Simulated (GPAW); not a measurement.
## SnS in GPAW: convergence with empty bands an atom in the response

Input of the first run (empty bands an atom in the response 2); the others differ in this setting and in those tied to it:

run.py

```python
import numpy as np
from ase.dft.bandgap import bandgap
from ase.io import read, write
from gpaw import GPAW, PW
from gpaw.response.df import DielectricFunction

atoms = read('SnS.cif')

calc = GPAW(mode=PW(400),
            xc='PBE',
            kpts={'size': (2, 4, 3), 'gamma': True},
            occupations={'name': 'fermi-dirac', 'width': 0.001},
            nbands=62,
            convergence={'density': 1e-06},
            maxiter=150,
            txt='gpaw.txt')
atoms.calc = calc
energy = atoms.get_potential_energy()
calc.write('gs.gpw')
write('result.traj', atoms)
print(f'Energy: {energy:.6f} eV')
print('Fermi level:', round(calc.get_fermi_level(), 4), 'eV')
print(f'Gap: {bandgap(calc)[0]:.4f} eV, direct: {bandgap(calc, direct=True)[0]:.4f} eV')

for size in [(2, 3, 3)]:
    name = 'x'.join(str(n) for n in size)
    dense = calc.fixed_density(kpts={'size': size, 'gamma': True},
                               nbands=62, convergence={'bands': 56},
                               update_fermi_level=True, txt=f'dense-{name}.txt')
    dense.write(f'{name}.gpw', mode='all')
    df = DielectricFunction(f'{name}.gpw', frequencies=np.array([0.0]), hilbert=False, eta=0.001,
                            ecut=80, nbands=56, intraband=False, txt=f'df-{name}.txt')
    for xc in ['RPA']:
        for direction in ['x', 'y', 'z', [0, 1, 1], [1, 0, 1], [1, 1, 0]]:
            e0, e = df.get_macroscopic_dielectric_constant(xc=xc, direction=direction)
            print(f'{name} {xc} {direction}: {e0:.4f} without, {e:.4f} with local fields')
```

File SnS.cif:

```cif
data_SnS
_cell_length_a 11.20000000
_cell_length_b 3.98700000
_cell_length_c 4.33400000
_cell_angle_alpha 90.00000000
_cell_angle_beta 90.00000000
_cell_angle_gamma 90.00000000
_space_group_name_H-M_alt 'P1'
_space_group_name_Hall 'P 1'
_space_group_IT_number 1
loop_
_space_group_symop_operation_xyz
'x,y,z'
loop_
_atom_site_label
_atom_site_type_symbol
_atom_site_symmetry_multiplicity
_atom_site_Wyckoff_symbol
_atom_site_fract_x
_atom_site_fract_y
_atom_site_fract_z
_atom_site_occupancy
Sn1 Sn 1 a 0.8806000000 0.7500000000 0.8802000000 1
Sn2 Sn 1 a 0.6194000000 0.2500000000 0.3802000000 1
Sn3 Sn 1 a 0.3806000000 0.7500000000 0.6198000000 1
Sn4 Sn 1 a 0.1194000000 0.2500000000 0.1198000000 1
S1 S 1 a 0.1492000000 0.7500000000 0.5207000000 1
S2 S 1 a 0.3508000000 0.2500000000 0.0207000000 1
S3 S 1 a 0.6492000000 0.7500000000 0.9793000000 1
S4 S 1 a 0.8508000000 0.2500000000 0.4793000000 1
```

Potentials or basis: GPAW PAW data sets (gpaw-data 1.2.1), pw.

Run with:

```console
$ OMP_NUM_THREADS=1 python run.py
```

Hardware: 1 thread of Arm Neoverse V1, on a shared host.

The values tried are 2, 3, 5, 8, 12, 18, 26, loosest first. From which on does the dielectric constant stay within 0.05 of the tightest run that finished?

From 18 on.

```tsv
empty bands an atom in the response	dielectric constant	SCF cycles	CPU time (s)	peak memory (GiB)
2	18.921	13	130	0.49
3	19.083	13	160	0.5
5	19.150	13	190	0.53
8	19.203	13	300	0.57
12	19.243	13	410	0.62
18	19.280	13	600	0.74
26	19.298	13	1200	0.78
```

The tightest run that finished is the yardstick and may itself not be fully converged.

Caveat, for the tightest run too: the k mesh is coarse (spacing up to 0.53 Å⁻¹), so the values aren't converged; the long-wavelength limit can be off by a per cent or two; spin-orbit coupling is left out, which moves the levels of the heavy elements; an odd mesh through Γ misses points on the zone boundary, where band edges often lie.
